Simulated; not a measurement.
## Hg: computed DOS

Space group C2/m (No. 12). a = 4.249 Å, b = 5.345 Å, c = 3.583 Å, α = 90.00°, β = 126.18°, γ = 90.00°
| atom | site | symmetry | x | y | z |
| --- | --- | --- | --- | --- | --- |
| Hg | 2a | 2/m | 0.0000 | 0.0000 | 0.0000 |

The runs use the primitive cell with vectors (2.124, -2.673, 0.000), (2.124, 2.673, 0.000), (-2.115, 0.000, 2.892) Å, to which the k mesh refers.

Structure from Materials Project entry mp-1181096 (possibly hypothetical), not relaxed further.

No spin–orbit coupling, which matters for the heavy atoms here.

Computed with DFT, r2SCAN, all-electron LAPW, scalar-relativistic.

The runs use a Γ-centred 14×14×14 k mesh, Fermi–Dirac smearing of 0.08 eV, basis error target 0.25 meV/atom, no spin polarisation.

States per eV and cell, averaged over 0.4 eV, from -7.4 to 3.2 eV, with energies (bin centres) from the Fermi level; empty bins are left out. The partial columns, the largest 2 alone, are projections on Löwdin-orthogonalised atomic shells (those that the program's projection atoms carry: the occupied ones and, for some elements, an empty d or f shell; other empty shells have no column), summed over atoms of an element. Weights on diffuse s and p shells depend on that basis and aren't pure angular character.

```
E (eV)  total  Hg 5d  Hg 6s
  -7.3   0.08   0.07   0.00
  -6.9   9.74   9.47   0.27
  -6.5  10.38  10.16   0.21
  -6.1   5.08   4.95   0.13
  -5.7   0.19   0.04   0.15
  -5.3   0.22   0.03   0.18
  -4.9   0.24   0.03   0.21
  -4.5   0.27   0.03   0.24
  -4.1   0.30   0.03   0.27
  -3.7   0.33   0.03   0.29
  -3.3   0.38   0.03   0.33
  -2.9   0.44   0.03   0.39
  -2.5   0.59   0.03   0.53
  -2.1   0.70   0.03   0.64
  -1.7   0.51   0.02   0.48
  -1.3   0.28   0.01   0.26
  -0.9   0.13   0.00   0.12
  -0.5   0.08   0.00   0.07
  -0.1   0.07   0.00   0.04
   0.3   0.17   0.00   0.02
   0.7   0.26   0.00   0.01
   1.1   0.37   0.00   0.01
   1.5   0.58   0.00   0.02
   1.9   0.65   0.00   0.02
   2.3   0.51   0.00   0.02
   2.7   0.45   0.00   0.02
   3.1   0.49   0.00   0.01
```

Question: Where is the centre of the filled Hg 5d states between -14 eV and the top of the filled states?

Answer: -6.53 eV from the Fermi level.

The run behind this took 2.9 min on one thread (processor not recorded). Launch command: `dft run input.yaml --threads 1 --pin off --max-ram 2048MiB --backend cpu --events-out ev --progress --plain --runs-dir out`. The program was a development build.
